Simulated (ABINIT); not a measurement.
BW, 4 atoms in the cell. Symmetry: Cmcm, No. 63, orthorhombic system. Conventional cell: a = 3.162 Å, b = 8.482 Å, c = 3.095 Å, α = 90.00°, β = 90.00°, γ = 90.00°. W (site symmetry m2m) has 7 B at 2.32 to 2.50 Å as nearest neighbours. Around B (site symmetry m2m) lie 2 B at 1.86 Å. The cell comes from a database or a generator and needn't be the stable form of this composition.

```yaml
Program: ABINIT 10.8.3 (patched build)
Task: single point
Functional: PBEsol
Potentials_or_basis: PseudoDojo NC SR PBEsol v0.4.1 standard
Cutoff: 1034 eV
k_mesh: 9 × 9 × 9
Occupations: fermi-dirac, width 0.05 eV
Spin: no spin polarisation
```

Potentials or basis: PseudoDojo NC SR PBEsol v0.4.1 standard.

Command:

```sh
$ abinit run.abi > log 2>&1
```

Hardware: 1 thread of Arm Neoverse V2, with other jobs on the host.

**Question.** Estimate the wall time of this run.

**Answer.** Run time: 5.5 min on 1 thread of Arm Neoverse V2, with other jobs on the host, peak memory 0.2 GiB. Counts: scf iterations 12, mpi ranks 1, k points 125, bands 21, plane waves 3156.
